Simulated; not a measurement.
# HfTa (P1): convergence with ecutrho ratio

Aim: find how far ecutrho ratio must go before the results for HfTa settle, at r2SCAN. This setting moves, with any that are tied to it; all else stays.

Everything below comes from runs of the program. Logs are shortened: lines on timing, memory, paths and dates and some standing lists are left out, and cuts for length are marked.

### 1 The cell of the first run

The typed cell holds 2 atoms: a = 2.948 Å, b = 2.948 Å, c = 4.848 Å, α = 90.00°, β = 90.00°, γ = 108.96°.

The cell comes from a database or a generator and needn't be the stable form of this composition.

The cell isn't the ideal one: atoms moved at random, drawn with an rms of 0.05 Å.

### 2 With ecutrho ratio 4

Contents of input.yaml:

```yaml
crystal:
  lattice:
    - [1.712747, -2.399601, 0.0]
    - [1.712747, 2.399601, 0.0]
    - [0.0, 0.0, 4.847555]
  atoms:
    - { symbol: Ta, position: [0.499931, 0.494621, 0.489277] }
    - { symbol: Hf, position: [-0.00319, -0.00729, -0.00367] }
hamiltonian:
  xc: r2scan
  pseudopotentials: { kind: nc, accuracy: standard }
kpoints:
  mp_grid: { grid: [7, 7, 4] }
scf:
  occupations: { method: fermi_dirac, width: 0.05 }
output:
  forces: true
  stress: true
  eigenvalues: true
basis:
  ecutrho_ratio: 4
```

Potentials or basis: PseudoDojo standard (PBE files).

Run with:

```console
$ dft run input.yaml --threads 2 --pin off --max-ram 5632MiB --backend cpu --events-out ev --progress --plain --runs-dir out
```

It took 17 s on 2 threads of Arm Neoverse V2, shared host; peak memory 0.49 GiB.

What came out:

```yaml
Free_energy: -3364.4814 eV
Pressure: -2.2 GPa
Largest_force: 0.050 eV/Å
Band_gap_on_the_k_mesh: none (metal or under the smearing width)
```

### 3 With ecutrho ratio 5

input.yaml: that of step 2 with these lines changed.

```diff
@@ -20,2 +20,2 @@
 basis:
-  ecutrho_ratio: 4
+  ecutrho_ratio: 5
```

Potentials or basis: PseudoDojo standard (PBE files).

Run with:

```console
$ dft run input.yaml --threads 2 --pin off --max-ram 5632MiB --backend cpu --events-out ev --progress --plain --runs-dir out
```

It took 18 s on 2 threads of Arm Neoverse V2, shared host; peak memory 0.54 GiB.

What came out:

```
Free energy            : -3364.4814 eV
Pressure               : -2.2 GPa
Largest force          : 0.050 eV/Å
Band gap on the k mesh : none (metal or under the smearing width)
```

### 4 With ecutrho ratio 6

input.yaml: that of step 3 with these lines changed.

```diff
@@ -20,2 +20,2 @@
 basis:
-  ecutrho_ratio: 5
+  ecutrho_ratio: 6
```

Run with:

```console
$ dft run input.yaml --threads 2 --pin off --max-ram 5632MiB --backend cpu --events-out ev --progress --plain --runs-dir out
```

Wall time 19 s (2 threads of Arm Neoverse V2, shared host); peak memory 0.62 GiB.

What came out:

```
Free energy            : -3364.4814 eV
Pressure               : -2.2 GPa
Largest force          : 0.050 eV/Å
Band gap on the k mesh : none (metal or under the smearing width)
```

### 5 With ecutrho ratio 8

input.yaml: that of step 4 with these lines changed.

```diff
@@ -20,2 +20,2 @@
 basis:
-  ecutrho_ratio: 6
+  ecutrho_ratio: 8
```

Run with:

```console
$ dft run input.yaml --threads 2 --pin off --max-ram 5632MiB --backend cpu --events-out ev --progress --plain --runs-dir out
```

It took 20 s on 2 threads of Arm Neoverse V2, shared host; peak memory 0.73 GiB.

The run converged. Its results:

- Free energy: -3364.4814 eV
- Pressure: -2.2 GPa
- Largest force: 0.050 eV/Å
- Band gap on the k mesh: none (metal or under the smearing width)

### 6 With ecutrho ratio 10

input.yaml: that of step 5 with these lines changed.

```diff
@@ -20,2 +20,2 @@
 basis:
-  ecutrho_ratio: 8
+  ecutrho_ratio: 10
```

Potentials or basis: PseudoDojo standard (PBE files).

Run with:

```console
$ dft run input.yaml --threads 2 --pin off --max-ram 5632MiB --backend cpu --events-out ev --progress --plain --runs-dir out
```

Wall time 22 s (2 threads of Arm Neoverse V2, shared host); peak memory 0.9 GiB.

Results (log left out):

| Property | Result |
| --- | --- |
| Free energy | -3364.4814 eV |
| Pressure | -2.2 GPa |
| Largest force | 0.050 eV/Å |
| Band gap on the k mesh | none (metal or under the smearing width) |

### 7 With ecutrho ratio 12

input.yaml: that of step 6 with these lines changed.

```diff
@@ -20,2 +20,2 @@
 basis:
-  ecutrho_ratio: 10
+  ecutrho_ratio: 12
```

Potentials or basis: PseudoDojo standard (PBE files).

Run with:

```console
$ dft run input.yaml --threads 2 --pin off --max-ram 5632MiB --backend cpu --events-out ev --progress --plain --runs-dir out
```

Standard output:

```text
Warning: hamiltonian.xc reads the kinetic-energy density τ on the library's norm-conserving files, and those of Ta, Hf were made for PBE. This build holds files of Ta, Hf that were made for r²SCAN, which a deck under this functional can read where it names no table (hamiltonian.pseudopotentials.accuracy or source), types no xc_functional and has no exact exchange, max_exx_coeff or level of output.embedding that keeps them out. To compare such runs, type hamiltonian.pseudopotentials: {kind: paw, frozen_core: stored} on both or, where PAW refuses one, {kind: nc, accuracy: standard}
Warning: RAYON_NUM_THREADS=2 ignored (pool sized by the plan → 2); use --threads N
Engine: dft, aarch64-unknown-linux-gnu
Pseudopotentials: kind: nc
Pseudopotential: Ta, nc, valence charge 13, recommended cutoff 789.130201 eV (normal), Ta.nc.paw (PseudoDojo's, or run here from an input of PseudoDojo's; its table is named by hamiltonian.pseudopotentials.accuracy)
Pseudopotential: Hf, nc, valence charge 12, recommended cutoff 789.130201 eV (normal), Hf.nc.paw (PseudoDojo's, or run here from an input of PseudoDojo's; its table is named by hamiltonian.pseudopotentials.accuracy)
Functional definition: r2SCAN
  parameter k0 = 0.174
  parameter k1 = 0.065
  parameter a1 = 4.9479
  exchange = r2scan_x(k0 = k0, k1 = k1, a1 = a1)
  correlation = r2scan_c
Crystal: 2 atoms, lattice volume = 39.846 Å³
Basis set: ecut = 789.130201 eV, 1967 PW (Γ), exchange–correlation on 192×192×320 points (64 copies of the dense FFT grid, shifted against one another)
Bands: 17, of which v1, the nominal top of the filled ones, is band 13 counted from 1 (12 counted from 0)
Symmetry: 1 space group operations
Space group: P1 (ITA 1), of the structure as read, at distance tolerance 3.4e-5 Å
k-points: 99 of 196 (time reversal used)
Non-local potential: Ta, projectors of the file, l = 0: 2, l = 1: 2, l = 2: 2, l = 3: 2
Non-local potential: Hf, projectors of the file, l = 0: 2, l = 1: 2, l = 2: 2, l = 3: 2
Initial density: superposition of atomic densities (chi_scale 0.1, normalization cell, long waves kept (reshape's long-wave potential 0.00 eV rms))
Initial wavefunctions: pseudopotential atomic-orbital guess
Functional: x = r2scan, c = r2scan; τ floored in thin density (d = 2e-4 eV/Å³)
SCF iter   1: F=—  HF=-3364.531185 eV  |F-HF|=—  |Δ(HF+E_count)|=         —  Δρ=4.19e-2  dr2=1.56e0  dr2_τ=9.90e-2  ethr=3.10e-3  ⟨swp⟩=6.3  Hψ=9059  notcnv=0
preconditioner: auto → none  [metal: Δε(μ)=0.007 eV  Ē_g=5.015 eV  σ=0.050 eV  W_gap=0.04  n_scr=6 (ndim 8)  ℏωp=17.6 eV  f_vac=0.000  D(μ)=3.52/eV (n_scr^D=42)  sad-step TF]
SCF iter   2: F=—  HF=-3364.475358 eV  |F-HF|=—  |Δ(HF+E_count)|=   5.58e-2  Δρ=2.11e-2  dr2=1.72e-1  dr2_τ=9.58e-2  ethr=3.10e-3  ⟨swp⟩=2.2  Hψ=2912  notcnv=0  defer=1
SCF iter   3: F=—  HF=-3364.507710 eV  |F-HF|=—  |Δ(HF+E_count)|=   3.24e-2  Δρ=1.60e-2  dr2=3.42e-1  dr2_τ=1.92e-2  ethr=6.89e-4  ⟨swp⟩=3.9  Hψ=3515  notcnv=0  defer=1
SCF iter   4: F=—  HF=-3364.482115 eV  |F-HF|=—  |Δ(HF+E_count)|=   2.56e-2  Δρ=3.40e-3  dr2=1.07e-2  dr2_τ=5.71e-4  ethr=6.89e-4  ⟨swp⟩=2.5  Hψ=2605  notcnv=0  defer=1
SCF iter   5: F=—  HF=-3364.480965 eV  |F-HF|=—  |Δ(HF+E_count)|=   1.15e-3  Δρ=1.78e-3  dr2=7.85e-4  dr2_τ=1.58e-4  ethr=4.28e-5  ⟨swp⟩=2.8  Hψ=3408  notcnv=0  defer=1
SCF iter   6: F=—  HF=-3364.481306 eV  |F-HF|=—  |Δ(HF+E_count)|=   3.41e-4  Δρ=7.07e-4  dr2=7.35e-5  dr2_τ=1.94e-5  ethr=3.14e-6  ⟨swp⟩=2.3  Hψ=2525  notcnv=0  defer=1
SCF iter   7: F=—  HF=-3364.481417 eV  |F-HF|=—  |Δ(HF+E_count)|=   1.12e-4  Δρ=1.13e-4  dr2=3.57e-6  dr2_τ=5.54e-7  ethr=2.94e-7  ⟨swp⟩=2.1  Hψ=2896  notcnv=0  defer=1
SCF iter   8: F=-3364.481419 eV  HF=-3364.481419 eV  |F-HF|=1.57e-8  |Δ(HF+E_count)|=   1.65e-6  Δρ=1.75e-5  dr2=5.82e-8  dr2_τ=3.17e-8  ethr=4.00e-10  ⟨swp⟩=7.3  Hψ=11503  notcnv=0
SCF 1 converged in 8 iterations: F = -3364.481419 eV  dr2 = 5.82e-8
SCF converged after 8 iterations
Free energy (F): -3364.481419 eV
Harris-Foulkes:  -3364.481419 eV  (|F-HF|=1.57e-8)
Internal energy: -3364.452382 eV  (E = F + TS)
E sigma→0 (E₀):  -3364.466900 eV
Entropy (-TS):   -0.029037 eV (-14.519 meV/atom)
Fermi energy:    16.099815 eV
--- Per-component energies (eV) ---
  E_band       = -276.204630
  E_kinetic    = 867.296839
  E_local      = -1588.416487  (includes V_loc(G=0)·N_el)
  E_nonlocal   = 205.492972
  E_hartree    = 400.731869
  E_xc         = -851.111010
  E_vxc        = -587.329251  (∫ρ·V_xc dr)
  E_vtau       = 25.285114  (kinetic-family band-sum trace: ∫τ·v_τ [+ j·A + Jᵃ·Aᵃ] dr)
  E_ewald      = -2398.446565
  E_smearing   = -0.029037  (= −TS)
  E_closure    = -0.000000  (closes the sum)
  Σ components = -3364.481419   (vs F -3364.481419, Δ=0.00e0)
--- Forces (eV/Å), atoms counted from 1 ---
  atom   1  Ta    -0.03508652    -0.00436727     0.03527044
  atom   2  Hf     0.03508703     0.00436605    -0.03531524
  max |Σ_I F_I| component: 4.48e-5 eV/Å
--- Stress (GPa, compression-positive) ---
       -1.409496       0.000118      -0.043326
        0.000118      -1.918692      -0.000170
       -0.043326      -0.000170      -3.345159
  P = ⅓ Tr σ = -2.2244 GPa (-22.244 kbar)
--- Band table (eV; the first three rows and the last of 99) ---
  k-point 0: bands = ["-53.2807", "-47.0972", "-18.9757", "-18.5597", "-18.3639", "-14.8794", "-14.5736", "-14.4417", "8.2234", "12.0876", "15.0090", "17.2656", "17.3990", "17.4039", "17.5096", "20.0529", "20.1690"]
  k-point 1: bands = ["-53.2806", "-47.0975", "-18.9514", "-18.5576", "-18.3639", "-14.9241", "-14.5784", "-14.4416", "8.8691", "11.8331", "15.2400", "16.3518", "17.0179", "17.2815", "18.0065", "19.7934", "20.1346"]
  k-point 2: bands = ["-53.2805", "-47.0978", "-18.9267", "-18.5555", "-18.3638", "-14.9691", "-14.5832", "-14.4416", "10.3490", "10.6122", "15.6241", "15.9582", "16.4920", "16.7953", "19.2520", "19.5808", "20.1047"]
  k-point 98: bands = ["-53.2361", "-47.0321", "-19.0774", "-18.8519", "-18.5727", "-15.3236", "-14.8105", "-14.6550", "12.3076", "13.3671", "15.2665", "15.3135", "15.8428", "16.2419", "18.7760", "20.0408", "21.3218"]
```

It took 23 s on 2 threads of Arm Neoverse V2, shared host; peak memory 1 GiB.

What came out:

```
Free energy            : -3364.4814 eV
Pressure               : -2.2 GPa
Largest force          : 0.050 eV/Å
Band gap on the k mesh : none (metal or under the smearing width)
```

### 8 Result

| ecutrho ratio | energy less the tightest run, at zero smearing (meV/atom) | SCF cycles | CPU time (s) | peak memory (GiB) |
| --- | --- | --- | --- | --- |
| 4 | 0.00 | 8 | 34 | 0.49 |
| 5 | 0.00 | 8 | 36 | 0.54 |
| 6 | 0.00 | 8 | 38 | 0.62 |
| 8 | 0.00 | 8 | 39 | 0.73 |
| 10 | 0.00 | 8 | 43 | 0.9 |
| 12 | 0.00 | 8 | 46 | 1 |

Against the tightest run, the energy stays within 1 meV/atom from 4 on. The tightest run that finished is the yardstick and may itself not be fully converged.

Caveats: the meta-GGA runs on potentials made for a GGA; the potentials were made for another functional, which shifts forces and pressure.
